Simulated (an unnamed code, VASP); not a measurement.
**AlHO2: VASP beside the unnamed code**

```
Al H O
1.0
     9.33600    0.00000    0.00000
     0.00000    2.81800    0.00000
     0.00000    0.00000    4.32800
Al H O
4 4 8
Direct
  0.85680 0.25000 0.04520
  0.14320 0.75000 0.95480
  0.64320 0.75000 0.54520
  0.35680 0.25000 0.45480
  0.11000 0.25000 0.38000
  0.89000 0.75000 0.62000
  0.39000 0.75000 0.88000
  0.61000 0.25000 0.12000
  0.19800 0.25000 0.70800
  0.80200 0.75000 0.29200
  0.30200 0.75000 0.20800
  0.69800 0.25000 0.79200
  0.05400 0.25000 0.20080
  0.94600 0.75000 0.79920
  0.44600 0.75000 0.70080
  0.55400 0.25000 0.29920
```

Alike in both runs: task electric field gradients; functional PBE; k mesh 3 × 7 × 5; occupations fermi-dirac, width 0.02 eV; no spin polarisation.

```csv
,VASP,unnamed code
version,VASP 6.6.1,unnamed code
potentials or method,"VASP PAW PBE potentials, release 64 (Al, H, O)","plane-wave PAW, scalar-relativistic"
plane-wave cutoff (eV),520,420
valence electrons in the cell,64,64
```

|  | VASP | unnamed code | unnamed code less VASP |
| --- | --- | --- | --- |
| gap on the k mesh at the Fermi level (eV) | 6.26 | 6.26 | +0.003 |
| pressure (GPa) | 18.8 | 18.8 | -0.06 |
| largest component of the traceless stress (GPa) | 8.38 | 7.88 | -0.501 |
| rms of the force components (eV/Å) | 1.409 | 1.335 | -0.0742 |
| Vzz of the field gradient on the site that differs most (V/Å²) | -9.5 | 9.4 | +18.90 |

Atom by atom the forces differ by 0.077 eV/Å (rms over components).

Caveats: so large a pressure means that the cell lies far from this level's equilibrium, or that cutoff or potentials fall short (VASP); an odd mesh through Γ misses points on the zone boundary, where band edges often lie; forces of over 1 eV/Å show positions far from the minimum, so gaps and moduli don't describe the material at rest.

Run times:

- unnamed code: 12 s of wall time on 1 thread of an Arm Neoverse V1, started by `dft run input.yaml --threads 1 --pin off --max-ram 2560MiB --backend cpu --events-out ev --progress --plain --runs-dir out`.

Each run was timed once on a shared host, so it is rough. A run may also have computed things that aren't shown. The unnamed code was a development build.
